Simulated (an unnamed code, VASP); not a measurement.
# Cross-check of Si54CN71 (C_N) between VASP and the unnamed code

Aim: how closely do two programs agree when they are given the same cell, functional and k mesh? The cell is taken from a series of runs on this material, whose earlier steps may have relaxed, scaled, displaced or heated it; both programs get it as it stands.

Method: plane waves, with VASP 6.6.1 beside it; PBEsol, in the unnamed code.

## Step 1: The starting structure

The cell holds 126 atoms: 54 Si, 71 N and 1 C. Its edges and angles: a = 13.206 Å, b = 13.206 Å, c = 8.731 Å, α = 90.0°, β = 90.0°, γ = 120.0°. It derives from Si3N4 (Si3N4 (P6_3/m)). Nearest the centre at fractional (0.576, 0.453, 0.583): C126 at 0.03 Å, Si53 at 1.79 Å, Si35 at 1.80 Å, Si32 at 1.82 Å, N80 at 2.83 Å, N122 at 2.84 Å, N99 at 2.84 Å, N115 at 2.85 Å.

## Step 2: unnamed code: single point, PBEsol

The unnamed code runs on its PAW soft_1 files.

A single point takes one fixed geometry, so differences don't come from the geometry; what else differs is listed under the comparison.

File input.yaml:

```yaml
crystal:
  checkpoint: "../qp1_M2.relax.run"
  host: checkpoint
basis:
  ecutwfc: 420
  xc_grid: 2
hamiltonian:
  xc: pbesol
  pseudopotentials: { kind: paw, paw: { folder: soft_1 }, xc_functional: pbe }
kpoints:
  mp_grid: { grid: [2, 2, 2], shift: [0.5, 0.5, 0.5] }
scf:
  occupations: { method: fermi_dirac, width: 0.01 }
  max_iter: 60
output:
  forces: true
  eigenvalues: true
  charged_corrections: { defect_position: [0.576408, 0.453208, 0.583333] }
checkpoint:
  read: "../qp1_M2.relax.run"
  write: "../qp1_M2.point_neutral.run"
  compress: false
  write_wavefunctions: false
  write_every: 100000
magnetization:
  spin_polarized: true
  initial_magnetization: 1
  spin_locking: { lock_magnetization: hard }
```

Started as:

```bash
> dft run input.yaml --threads 8 --pin off --max-ram 22609MiB --backend cpu --events-out ev --progress --plain --runs-dir out
```

Numbers of over 12 decimals in the logs are rounded to 6 here.

What it wrote:

```text
checkpoint.read: neither the saved density nor the saved orbitals are used: the state is of another total charge, and does not settle where this run's electrons and spins go. The run starts from its atoms. Which states do: the manual's quickstart, A charge series.
crystal.checkpoint: the structure is that of <dir>, a `relax` run, at its step 5: its result, under pbesol at a charge of 1 e; 126 atoms read, 1 with a starting moment; this deck's charge is 0 e; this run starts in the magnetic order that was found there; no density is read with it (checkpoint.read); crystal.structure_sha256 for this input is
Engine: dft, aarch64-unknown-linux-gnu
Pseudopotentials: kind: paw
Pseudopotential: Si, paw, valence charge 4, recommended cutoff 420 eV (normal), soft_1/Si.paw
Pseudopotential: N, paw, valence charge 5, recommended cutoff 420 eV (normal), soft_1/N.paw
Pseudopotential: C, paw, valence charge 4, recommended cutoff 420 eV (normal), soft_1/C.paw
Functional definition: PBEsol
  exchange = pbesol_x
  correlation = pbesol_c
Crystal: 126 atoms, lattice volume = 1318.628 Å³
Basis set: ecut = 420 eV, 25805 PW (Γ), exchange–correlation on 180×180×120 points (8 copies of the dense FFT grid, shifted against one another)
Bands: 414, of which v1, the nominal top of the filled ones, is band 288 counted from 1 (287 counted from 0)
Symmetry: 1 space group operations
Space group: P1 (ITA 1), of the structure as read, at distance tolerance 1.1e-4 Å
Magnetic group: BNS 1.1 (UNI 1), of the structure as read, at distance tolerance 1.1e-4 Å
k-points: 4 of 8 (time reversal used)
Non-local potential: Si, projectors of the file, l = 0: 2, l = 1: 2, l = 2: 1
Non-local potential: N, projectors of the file, l = 0: 2, l = 1: 2, l = 2: 1
Non-local potential: C, projectors of the file, l = 0: 2, l = 1: 2, l = 2: 1
PAW form: soft (Blöchl's): semilocal exchange-correlation on the pseudo side does not see the compensation charge
PAW frozen core: Si, regenerated for the run's functional, and the local potential with it (the file was generated under x = pbe(κ = 0.804, μ = 0.219515), c = pbe(β = 0.066725))
PAW frozen core: N, regenerated for the run's functional, and the local potential with it (the file was generated under x = pbe(κ = 0.804, μ = 0.219515), c = pbe(β = 0.066725))
PAW frozen core: C, regenerated for the run's functional, and the local potential with it (the file was generated under x = pbe(κ = 0.804, μ = 0.219515), c = pbe(β = 0.066725))
PAW one-centre angular grid: Si, 110 points (default); XC on 64 Gauss nodes
PAW one-centre angular grid: N, 110 points (default); XC on 64 Gauss nodes
PAW one-centre angular grid: C, 110 points (default); XC on 64 Gauss nodes
Initial density: superposition of atomic densities (chi_scale 0.1, normalization cell, long waves kept (reshape's long-wave potential 0.19 eV rms))
Starting moments: Σ|m| = 1 μB on 1 of 126 sites
Initial wavefunctions: pseudopotential atomic-orbital guess
Functional: x = pbesol(κ = 0.804, μ = 0.123457), c = pbesol(β = 0.046)
SCF iter   1: F=—  HF=-60924.093892 eV  |F-HF|=—  |Δ(HF+E_count)|=         —  Δρ=7.37e-2 (↑7.37e-2 ↓7.35e-2)  dr2=3.02e2  dr2_m=1.12e-1  M=1.000 μB ∫|m|=1.071 μB  β_m=0.30  ethr=3.10e-3  ⟨swp⟩=6.0  Hψ=14966  notcnv=0  defer=340
preconditioner: auto → Resta (q_TF=auto, 2.376 Å⁻¹)  ε∞=3.6  [insulator: Δε(μ)=0.054 eV  Ē_g=15.274 eV  σ=0.010 eV  W_gap=0.87  n_scr=282 (ndim 8)  ℏωp=24.5 eV  f_vac=0.010  D(μ)=5.86/eV (n_scr^D=8)  ε∞_Penn≈3.6]
spin=Collinear: Resta preconditioning applied to the charge; magnetization (m = ρ↑ − ρ↓) channel mixes plain (no charge-response kernel on spin).
SCF iter   2: F=—  HF=-60851.360905 eV  |F-HF|=—  |Δ(HF+E_count)|=    7.27e1  Δρ=3.79e-2 (↑3.77e-2 ↓3.79e-2)  dr2=7.69e1  dr2_m=6.13e-2  M=1.000 μB ∫|m|=1.054 μB  β_m=0.44  ethr=3.10e-3  ⟨swp⟩=3.0  Hψ=6203  notcnv=0  defer=954
SCF iter   3: F=—  HF=-60829.591023 eV  |F-HF|=—  |Δ(HF+E_count)|=    2.18e1  Δρ=1.39e-2 (↑1.38e-2 ↓1.39e-2)  dr2=5.45e0  dr2_m=1.21e-2  M=1.000 μB ∫|m|=1.064 μB  β_m=0.69  ethr=3.10e-3  ⟨swp⟩=4.5  Hψ=7666  notcnv=0  defer=956
SCF iter   4: F=—  HF=-60828.780091 eV  |F-HF|=—  |Δ(HF+E_count)|=   8.11e-1  Δρ=2.52e-3 (↑2.22e-3 ↓2.52e-3)  dr2=3.37e-1  dr2_m=2.94e-3  M=1.000 μB ∫|m|=1.073 μB  β_m=0.64  ethr=9.48e-4  ⟨swp⟩=3.8  Hψ=4546  notcnv=0  defer=960
SCF iter   5: F=—  HF=-60828.744437 eV  |F-HF|=—  |Δ(HF+E_count)|=   3.57e-2  Δρ=9.67e-4 (↑8.34e-4 ↓9.67e-4)  dr2=4.17e-2  dr2_m=9.36e-4  M=1.000 μB ∫|m|=1.073 μB  β_m=0.82  ethr=5.86e-5  ⟨swp⟩=3.0  Hψ=5043  notcnv=0  defer=960
SCF iter   6: F=—  HF=-60828.767214 eV  |F-HF|=—  |Δ(HF+E_count)|=   2.28e-2  Δρ=2.72e-4 (↑2.72e-4 ↓2.72e-4)  dr2=5.37e-3  dr2_m=1.60e-5  M=1.000 μB ∫|m|=1.073 μB  β_m=0.91  ethr=7.25e-6  ⟨swp⟩=3.8  Hψ=4542  notcnv=0  defer=968
[...]
k-point 2 ↑: bands = [... 284 lower, 7.7141, 7.7637, 7.9927, 8.0897, 12.6599, 12.7765, 12.7882, 12.8511, ... 122 higher]
  k-point 3 ↓: bands = [... 284 lower, 7.7608, 7.8867, 8.0055, 8.9322, 12.6639, 12.7801, 12.7926, 12.8554, ... 122 higher]
```

Run time: 4.4 min. Hardware: 8 threads of Arm Neoverse V2, shared host; peak memory 16 GiB.

Reading the cycles: dr2 is the Hartree energy of the density residual (eV), the measure of convergence; HF is the Harris–Foulkes estimate of the energy, which meets the free energy F at convergence.

## Step 3: VASP: single point, PBEsol

The same cell, functional, mesh and smearing now go to VASP, with its own data sets.

Lines of VASP's logs that name or quote its potential files are left out.

File INCAR:

```
SYSTEM = Si54CN71
PREC = Accurate
ENCUT = 520
EDIFF = 1E-06
NELM = 200
ISMEAR = -1
SIGMA = 0.01
LREAL = Auto
ALGO = Normal
GGA = PS
NBANDS = 384
ISPIN = 2
MAGMOM = 0 0 -0 0 0 -0 0 0 -0 -0 -0 0 0 0 0 0 -0 0 0 -0 0 -0 0 -0 -0 -0 0 0 0 -0 0 -0 0 0 -0 0 0 0 -0 -0 0 -0 -0 -0 0 -0 -0 0 0 0 0 0 -0 0 0 0 0 0 0 0 0 0 0 0 0 0 0 0 -0 0 0 -0 -0 0 0 0 0 0 0 0.01 -0 0 0 0.01 0 0 0 0 0.02 0 0 0.02 0 0 0 -0 0 0 0.02 0 0 0 0 0 0 0 0.01 0 0 0 0 0.02 0 0 0.02 0 0 0 -0 0 0 0.02 0 0 0 0.35
LORBIT = 11
LWAVE = .FALSE.
LCHARG = .FALSE.
ISIF = 2
ISYM = 0
NUPDOWN = 1
LASPH = .TRUE.
GGA_COMPAT = .FALSE.
KPAR = 4
```

File POSCAR:

```
Si54CN71
1.0
   11.4366858822      6.6029736727      0.0000000000
  -11.4366858822      6.6029736727      0.0000000000
    0.0000000000      0.0000000000      8.7307673276
Si N C
54 71 1
Direct
    0.0202742030      0.8071181787      0.2492539754
    0.3533829135      0.4731142062      0.2493523289
[... 9 atom lines left out ...]
    0.8616401822      0.5468244390      0.2488007412
[... 1 atom line left out ...]
    0.4547124498      0.3141300889      0.2496000309
[... 2 atom lines left out ...]
    0.6484437155      0.5271381572      0.0826621279
[... 2 atom lines left out ...]
    0.3525753289      0.4726081797      0.5826809852
    0.6862051840      0.1405715408      0.5826037855
[... 1 atom line left out ...]
    0.5462635719      0.6865324784      0.4157712765
[... 2 atom lines left out ...]
    0.4729016686      0.1193473244      0.4158037141
    0.8081602316      0.7892482586      0.4157009308
    0.1900657105      0.2104981398      0.5826838372
[... 1 atom line left out ...]
    0.8602076317      0.5467852941      0.5825064274
[... 1 atom line left out ...]
    0.4472064360      0.3084298530      0.5827984026
[... 2 atom lines left out ...]
    0.6493903305      0.5291606728      0.4111013327
[... 2 atom lines left out ...]
    0.3534032893      0.4731784025      0.9159941118
[... 2 atom lines left out ...]
    0.5463914277      0.6866211389      0.7494221016
    0.8796341954      0.3532799615      0.7490257451
[... 1 atom line left out ...]
    0.4729702560      0.1194459722      0.7496027097
    0.8081385584      0.7892082654      0.7495943198
[... 2 atom lines left out ...]
    0.8617761783      0.5469790852      0.9164183764
[... 1 atom line left out ...]
    0.4548493975      0.3141998799      0.9158710138
[... 2 atom lines left out ...]
    0.6493984707      0.5293030379      0.7542015990
[... 2 atom lines left out ...]
    0.3337983987      0.3332806498      0.2499173279
[... 3 atom lines left out ...]
    0.6674295930      0.6671438868      0.0827250365
[... 7 atom lines left out ...]
    0.4567712563      0.2431277535      0.0827266916
[... 6 atom lines left out ...]
    0.7884579716      0.5451454944      0.0826357294
[... 1 atom line left out ...]
    0.5774855523      0.4533783050      0.2467637553
[... 1 atom line left out ...]
    0.0004934060      0.6670236736      0.5825122871
    0.3290084327      0.3311122568      0.5827607786
[... 3 atom lines left out ...]
    0.6679863637      0.6691686142      0.4127974072
    0.2139044282      0.4573146161      0.5827606714
    0.5465229087      0.1227518106      0.5826854969
    0.8805804909      0.7905690556      0.5826318441
[... 1 atom line left out ...]
    0.4245901235      0.5461992474      0.4163962286
[... 2 atom lines left out ...]
    0.4533029329      0.2398617392      0.4149980376
[... 1 atom line left out ...]
    0.2100027105      0.0898854921      0.5825714457
    0.5437460715      0.7570627353      0.5825697035
    0.8767321850      0.4240798972      0.5825465411
[... 2 atom lines left out ...]
    0.7886073816      0.5453245980      0.4147287917
[... 3 atom lines left out ...]
    0.3338741639      0.3333345951      0.9154987376
[... 3 atom lines left out ...]
    0.6680569919      0.6692709048      0.7522687779
[... 4 atom lines left out ...]
    0.4246683244      0.5462849591      0.7489268797
[... 2 atom lines left out ...]
    0.4534172680      0.2399333719      0.7505653747
[... 6 atom lines left out ...]
    0.7887546105      0.5455570925      0.7504166167
[... 1 atom line left out ...]
    0.5776098273      0.4534785049      0.9185857878
[... 1 atom line left out ...]
    0.5742226049      0.4532678146      0.5826831342
```

File KPOINTS:

```
Points of the shifted mesh
8
Reciprocal
 0.2500000000  0.2500000000  0.2500000000 1
 0.2500000000  0.2500000000  0.7500000000 1
 0.2500000000  0.7500000000  0.2500000000 1
 0.2500000000  0.7500000000  0.7500000000 1
 0.7500000000  0.2500000000  0.2500000000 1
 0.7500000000  0.2500000000  0.7500000000 1
 0.7500000000  0.7500000000  0.2500000000 1
 0.7500000000  0.7500000000  0.7500000000 1
```

PAW data sets: Si, N and C (PBE family, release 64).

Started as:

```bash
> mpirun -np 16 vasp_std
```

What it wrote:

```text
[banner, memory and clock lines left out]
running   16 mpi-ranks, on    1 nodes
[...]
|                                                                             |
|           W    W    AA    RRRRR   N    N  II  N    N   GGGG   !!!           |
|           W    W   A  A   R    R  NN   N  II  NN   N  G    G  !!!           |
|           W    W  A    A  R    R  N N  N  II  N N  N  G       !!!           |
|           W WW W  AAAAAA  RRRRR   N  N N  II  N  N N  G  GGG   !            |
|           WW  WW  A    A  R   R   N   NN  II  N   NN  G    G                |
|           W    W  A    A  R    R  N    N  II  N    N   GGGG   !!!           |
|                                                                             |
|     For optimal performance we recommend to set                             |
|       NCORE = 2 up to number-of-cores-per-socket                            |
|     NCORE specifies how many cores store one orbital (NPAR=cpu/NCORE).      |
|     This setting can greatly improve the performance of VASP for DFT.       |
[...]
|                                                                             |
|     You enforced a specific xc type in the INCAR file but a different       |
|     [... a line on the potential file left out ...]
|     I HOPE YOU KNOW WHAT YOU ARE DOING!                                     |
|                                                                             |

 LDA part: xc-table for (Slater+PW92), standard interpolation
 POSCAR, INCAR and KPOINTS ok, starting setup
[...]
entering main loop
       N       E                     dE             d eps       ncg     rms          rms(c)
DAV:   1     0.267807192846E+04    0.26781E+04   -0.28351E+05 12368   0.139E+03
DAV:   2    -0.955929470090E+03   -0.36340E+04   -0.34856E+04 15056   0.298E+02
DAV:   3    -0.121634289260E+04   -0.26041E+03   -0.25826E+03 14984   0.816E+01
DAV:   4    -0.122211338090E+04   -0.57705E+01   -0.57461E+01 15480   0.125E+01
[...]
DAV:  17    -0.108074168323E+04   -0.18023E-04   -0.16889E-05 14016   0.538E-03    0.343E-03
DAV:  18    -0.108074168496E+04   -0.17285E-05   -0.23463E-06 11592   0.224E-03    0.201E-03
DAV:  19    -0.108074168498E+04   -0.17448E-07   -0.30694E-07  9640   0.942E-04
   1 F= -.10807417E+04 E0= -.10807417E+04  d E =-.487619E-13  mag=     1.0000
```

Parts of OUTCAR (step 3):

```text
 magnetization (x)
# of ion       s       p       d       tot
------------------------------------------
    1        0.000   0.000   0.000   0.000
    2       -0.000   0.000   0.000  -0.000
    3       -0.000  -0.000   0.000  -0.000
    4       -0.000  -0.000   0.000  -0.000
    5       -0.000  -0.000   0.000  -0.000
    6       -0.000  -0.000   0.000  -0.000
[...]
124       -0.000   0.000   0.000   0.000
  125        0.000   0.000   0.000   0.000
  126        0.016   0.323   0.000   0.340
--------------------------------------------------
tot          0.019   0.500   0.000   0.518
```

The run ends at a pressure of 0.93 GPa, with forces up to 0.23 eV/Å.

## Step 4: Side by side

Known differences besides the potentials themselves: VASP starts from the moments at which the unnamed code ended; the cutoff is 420 eV in the unnamed code and 520 eV in VASP (PREC = Accurate, projectors in real space); the unnamed code makes its cores anew for this functional, VASP keeps those of its PBE data sets; site moments are counted in spheres of each program's own size. Total energies have different zeros and are not compared.

The two programs side by side:

```csv
quantity,unnamed code,VASP,difference
"total moment, fixed by the input (μB)",1.00,1.00,0.00
moment on C126 (μB),0.35,0.34,+0.01
```

Forces on 10 of the 126 atoms, those with the largest forces and the largest differences (eV/Å; atoms numbered as in POSCAR):

```
atom         unnamed x, y, z            VASP x, y, z
Si20    0.166, -0.094, 0.007    0.167, -0.091, 0.006
Si23    0.201, 0.119, -0.036    0.201, 0.117, -0.034
Si27  -0.001, -0.229, -0.037  -0.002, -0.226, -0.038
Si28    0.013, 0.188, -0.013    0.016, 0.181, -0.013
Si35    -0.169, 0.077, 0.012    -0.167, 0.075, 0.016
Si41     0.170, 0.103, 0.041     0.170, 0.102, 0.039
Si45    0.009, -0.188, 0.046    0.011, -0.185, 0.046
 N75   0.017, -0.022, -0.008   0.010, -0.026, -0.008
 N99   0.034, -0.023, -0.001   0.027, -0.027, -0.001
N122    0.030, -0.033, 0.007    0.023, -0.039, 0.007
```

The forces differ by 2.4 meV/Å r.m.s., which is 4.6 % of the r.m.s. force of 0.052 eV/Å (both taken over all components).

## Step 5: What came out

| Quantity | Value |
| --- | --- |
| r.m.s. force difference (single point, PBEsol) | 2.4 meV/Å |

**Reading.** The r.m.s. force difference is 2.4 meV/Å (single point, PBEsol), within the 12 meV/Å picked in this series as the mark of a large difference. How closely two codes agree says nothing of how well the functional describes the real material.

[Lines on the potential files, build, host, timing and source positions are cut from VASP's logs without a mark.]

[Logs are printed without paths, hosts, clocks, repeated set-up lines and the standing remarks that a program may print on its own settings, such as how far it seeks lower states.]

[Hosts, paths, dates, database ids (printed as entryN), source tags and the programs' standing remarks are cut or masked in the printed files.]

[VASP runs that did not converge can be left out without a line of their own.]
